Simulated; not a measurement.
# BaO (Fm-3m): notebook

Runs on BaO. Level: PBE. Tasks: single point.

Everything below comes from runs of the program. Logs are shortened: lines on timing, memory, paths and dates and some standing lists are left out, and cuts for length are marked.

### 1 The structure

The structure is cubic, space group Fm-3m (No. 225). Conventional cell: a = 5.500 Å, b = 5.500 Å, c = 5.500 Å, α = 90.00°, β = 90.00°, γ = 90.00°. Ba (site symmetry m-3m) has 6 O at 2.75 Å as nearest neighbours. O (site symmetry m-3m) is surrounded by 6 Ba at 2.75 Å.

### 2 Single point, PBE

Input file input.yaml:

```yaml
crystal:
  lattice:
    - [0.0, 2.75, 2.75]
    - [2.75, 0.0, 2.75]
    - [2.75, 2.75, 0.0]
  atoms:
    - { symbol: Ba, position: [0.0, 0.0, 0.0] }
    - { symbol: O, position: [0.5, 0.5, 0.5] }
hamiltonian:
  xc: pbe
  pseudopotentials: { kind: paw }
kpoints:
  mp_grid: { grid: [8, 8, 8] }
scf:
  occupations: { method: gaussian, width: 0.029 }
output:
  forces: true
  stress: true
  eigenvalues: true
  write_density: true
  write_potential: true
  elf: true
  volumetric_format: npy
```

Potentials or basis: built-in PAW.

Run with:

```bash
dft run input.yaml --threads 2 --pin off --max-ram 5632MiB --backend cpu --events-out ev --progress --plain --runs-dir out
```

Log:

```text
Warning: RAYON_NUM_THREADS=2 ignored (pool sized by the plan → 2); use --threads N
Engine: dft, x86_64-unknown-linux-gnu
Pseudopotentials: kind: paw
Pseudopotential: Ba, paw, valence charge 10, recommended cutoff 420 eV (normal), Ba.paw
Pseudopotential: O, paw, valence charge 6, recommended cutoff 420 eV (normal), O.paw
Functional definition: PBE
  parameter kappa = 0.804
  parameter beta = 0.06672455060314922
  exchange = pbe_x(kappa = kappa, mu = beta*pi^2/3)
  correlation = pbe_c(beta = beta)
Crystal: 2 atoms, lattice volume = 41.594 Å³
Basis set: ecut = 420 eV, 869 PW (Γ), exchange–correlation on 54×54×54 points (8 copies of the dense FFT grid, shifted against one another)
Bands: 12, of which v1, the nominal top of the filled ones, is band 8 counted from 1 (7 counted from 0)
Symmetry: 48 space group operations
Space group: Fm-3m (ITA 225), of the structure as read, at distance tolerance 3.5e-5 Å
k-points: 29 of 512
Non-local potential: Ba, projectors of the file, l = 0: 3, l = 1: 2, l = 2: 2, l = 3: 2
Non-local potential: O, projectors of the file, l = 0: 2, l = 1: 2, l = 2: 1
PAW form: soft (Blöchl's): semilocal exchange-correlation on the pseudo side does not see the compensation charge
PAW one-centre angular grid: Ba, 194 points (default); XC on 64 Gauss nodes
PAW one-centre angular grid: O, 110 points (default); XC on 64 Gauss nodes
Initial density: superposition of atomic densities (neutral atoms: chi_scale 0, normalization atom), corrected by the library's trained network
Initial wavefunctions: pseudopotential atomic-orbital guess
Functional: x = pbe(κ = 0.804, μ = 0.2195149727645171), c = pbe(β = 0.06672455060314922)
SCF iter   1: F=—  HF=-6519.530545 eV  |F-HF|=—  |Δ(HF+E_count)|=         —  Δρ=5.41e-4  dr2=3.83e-5  ethr=1.77e-3  ⟨swp⟩=8.4  Hψ=2864  notcnv=0
preconditioner: auto → none  [insulator: Δε(μ)=1.952 eV  Ē_g=13.349 eV  σ=0.029 eV  W_gap=1.00  n_scr=14 (ndim 8)  ℏωp=21.5 eV  f_vac=0.000  D(μ)=0.00/eV (n_scr^D=0)  ε∞_Penn≈3.6]
SCF iter   2: F=—  HF=-6519.530887 eV  |F-HF|=—  |Δ(HF+E_count)|=   3.42e-4  Δρ=9.14e-4  dr2=4.31e-4  ethr=2.39e-7  ⟨swp⟩=2.7  Hψ=910  notcnv=0
SCF iter   3: F=—  HF=-6519.530869 eV  |F-HF|=—  |Δ(HF+E_count)|=   1.79e-5  Δρ=4.23e-4  dr2=9.79e-5  ethr=2.39e-7  ⟨swp⟩=2.0  Hψ=551  notcnv=0
SCF iter   4: F=—  HF=-6519.530908 eV  |F-HF|=—  |Δ(HF+E_count)|=   3.92e-5  Δρ=1.99e-4  dr2=1.88e-5  ethr=2.39e-7  ⟨swp⟩=2.0  Hψ=551  notcnv=0
SCF iter   5: F=—  HF=-6519.530905 eV  |F-HF|=—  |Δ(HF+E_count)|=   2.83e-6  Δρ=1.03e-4  dr2=5.27e-6  ethr=1.18e-7  ⟨swp⟩=1.0  Hψ=348  notcnv=0
SCF iter   6: F=—  HF=-6519.530904 eV  |F-HF|=—  |Δ(HF+E_count)|=   8.90e-7  Δρ=3.63e-5  dr2=6.93e-7  ethr=3.29e-8  ⟨swp⟩=1.9  Hψ=395  notcnv=0
SCF iter   7: F=-6519.530904 eV  HF=-6519.530904 eV  |F-HF|=3.54e-8  |Δ(HF+E_count)|=   1.14e-7  Δρ=8.66e-6  dr2=4.02e-8  ethr=6.25e-10  ⟨swp⟩=6.7  Hψ=2160  notcnv=0
SCF 1 converged in 7 iterations: F = -6519.530904 eV  dr2 = 4.02e-8
SCF converged after 7 iterations
Free energy (F): -6519.530904 eV
Harris-Foulkes:  -6519.530904 eV  (|F-HF|=3.54e-8)
Internal energy: -6519.530904 eV  (E = F + TS)
E sigma→0 (E₀):  -6519.530904 eV
Fermi energy:    9.867203 eV
--- Per-component energies (eV) ---
  E_band       = -10.471598
  E_kinetic    = 345.766290
  E_local      = -552.963781  (includes V_loc(G=0)·N_el)
  E_nonlocal   = 105.124032
  E_hartree    = 197.719534
  E_xc         = -244.249506
  E_vxc        = -232.889999  (∫ρ·V_xc dr)
  E_paw        = -5383.494884  (= ΣΔE_a)
  E_vpaw       = -70.945293  (= ΣTr[D̂ρ^β])
  E_aug_tail   = 0.002401  (compensation charges beyond the density's cutoff)
  E_ewald      = -987.434990
  E_smearing   = -0.000000  (= −TS)
  E_closure    = -0.000000  (closes the sum)
  Σ components = -6519.530904   (vs F -6519.530904, Δ=0.00e0)
--- Forces (eV/Å), atoms counted from 1 ---
  atom   1  Ba    -0.00000000    -0.00000000    -0.00000000
  atom   2  O      0.00000000     0.00000000     0.00000000
  max |Σ_I F_I| component: 2.50e-29 eV/Å
--- Stress (GPa, compression-positive) ---
        3.020404      -0.000000      -0.000000
       -0.000000       3.020404       0.000000
       -0.000000       0.000000       3.020404
  P = ⅓ Tr σ = 3.0204 GPa (30.204 kbar)
--- Band table (eV; the first three rows and the last of 29) ---
  k-point 0: bands = ["-16.9345", "-6.2006", "-1.4102", "-1.4102", "-1.4102", "8.3679", "8.3679", "8.3679", "12.5708", "13.6143", "13.6143", "13.6143"]
  k-point 1: bands = ["-16.8948", "-6.3140", "-1.4504", "-1.4290", "-1.4290", "8.0582", "8.1843", "8.1843", "13.1804", "13.4294", "13.8816", "13.8816"]
  k-point 2: bands = ["-16.7965", "-6.5888", "-1.5412", "-1.4733", "-1.4733", "7.4714", "7.7878", "7.7878", "13.2556", "14.6168", "14.6168", "14.7789"]
  k-point 28: bands = ["-16.5700", "-6.6105", "-2.5424", "-2.5424", "-1.4858", "7.4438", "8.6489", "8.6489", "13.4054", "13.4054", "15.8639", "18.2582"]
```

It took 0.92 s on 2 threads of Intel Xeon Platinum 8259CL at 2.50GHz (Skylake/Cascade Lake), shared host; peak memory 0.36 GiB.

Results:

- Free energy: -6519.5309 eV
- Pressure: 3.0 GPa
- Band gap on the k mesh: 1.97 eV, direct

Levels at points of the mesh, in eV from the valence-band top:
| k point | band 5 | band 6 | band 7 | band 8 | band 9 | band 10 | band 11 | band 12 |
| --- | --- | --- | --- | --- | --- | --- | --- | --- |
| (0.00, 0.00, 0.00) | -10.29 | -0.52 | -0.52 | -0.52 | 3.69 | 4.73 | 4.73 | 4.73 |
| (0.00, 0.00, -0.50) | -10.42 | -2.06 | -1.57 | -1.57 | 4.98 | 7.27 | 7.27 | 7.43 |
| (0.00, -0.50, -0.50) | -10.92 | -0.26 | -0.26 | 0.00 | 1.97 | 6.10 | 8.49 | 9.05 |

Caveat: spin-orbit coupling is left out, which moves the levels of the heavy elements. A k mesh can miss the band edges.

### 3 Single point, PBE

Edit input.yaml of step 2 so:

```diff
@@ -14,3 +14,3 @@
 scf:
-  occupations: { method: gaussian, width: 0.029 }
+  occupations: { method: gaussian, width: 0.03 }
 output:
@@ -19,5 +19 @@
   eigenvalues: true
-  write_density: true
-  write_potential: true
-  elf: true
-  volumetric_format: npy
```

Potentials or basis: built-in PAW.

Run with:

```bash
dft run input.yaml --threads 2 --pin off --max-ram 5632MiB --backend cpu --events-out ev --progress --plain --runs-dir out
```

Wall time 0.8 s (2 threads of Intel Xeon Platinum 8259CL at 2.50GHz (Skylake/Cascade Lake), shared host); peak memory 0.36 GiB.

The run converged. Its results:

```yaml
Free_energy: -6519.5309 eV
Pressure: 3.0 GPa
Band_gap_on_the_k_mesh: 1.97 eV, direct
```

Levels at points of the mesh, in eV from the valence-band top:
| k point | band 6 | band 7 | band 8 | band 9 | band 10 | band 11 |
| --- | --- | --- | --- | --- | --- | --- |
| (0.00, 0.00, 0.00) | -0.52 | -0.52 | -0.52 | 3.69 | 4.73 | 4.73 |
| (0.00, 0.00, -0.50) | -2.06 | -1.57 | -1.57 | 4.98 | 7.27 | 7.27 |
| (0.00, -0.50, -0.50) | -0.26 | -0.26 | 0.00 | 1.97 | 6.10 | 8.49 |

Caveat: spin-orbit coupling is left out, which moves the levels of the heavy elements.
